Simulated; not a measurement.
# BP: the effect of functional

The system is BP.

```
P B
1.0
     3.16692    0.00000    0.00000
    -1.58346    2.74263    0.00000
     0.00000    0.00000    5.25457
P B
2 2
Direct
  0.33333 0.66667 0.37459
  0.66667 0.33333 0.87459
  0.33333 0.66667 0.00041
  0.66667 0.33333 0.50041
```

Measurements of this composition are mostly on another form, of space group No. 216.

The cell isn't the ideal one: volume scaled by 0.98.

Alike in all runs:

| Item | Value |
| --- | --- |
| Program | unnamed code |
| Task | single point |
| Potentials or basis | built-in PAW |
| k mesh | 10 × 10 × 5 |
| Occupations | fermi-dirac, width 0.05 eV |
| Spin | no spin polarisation |

Task: One run gave: gap on the mesh 1.24 eV; pressure 4.0 GPa; largest force 0.02 eV/Å. Which functional did it use?
A. PBEsol
B. r2SCAN
C. LDA

Result: B.

```tsv
functional	cutoff	gap on the mesh (eV)	pressure (GPa)	largest force (eV/Å)
r2SCAN	500 eV (not typed: the program's choice for these potentials)	1.24	4.0	0.02
LDA	420 eV (not typed: the program's choice for these potentials)	0.97	-1.4	0.01
PBEsol	420 eV (not typed: the program's choice for these potentials)	0.93	2.0	0.02
```

Caveats: odd divisions of the mesh miss points on the zone boundary, where band edges often lie, so the gap on the mesh can be too wide; the PAW data sets come from PBE, with cores solved anew for the run's functional, which leaves a small shift of forces and pressure.

A k mesh can miss the band edges.

Runs at the PBE level aren't shown here.

Wall-clock times with 4 atoms in the input: LDA single point, 1.5 s; PBEsol single point, 1.6 s; r2SCAN single point, 3.2 s. They ran on one thread of Intel Xeon at 2.3 GHz. Launch command: `dft run input.yaml --threads 1 --pin off --max-ram 3584MiB --backend cpu --events-out ev --progress --plain --runs-dir out`. Each time covers all that its run computed. The hosts were shared, so the times are rough. The program was a development build.
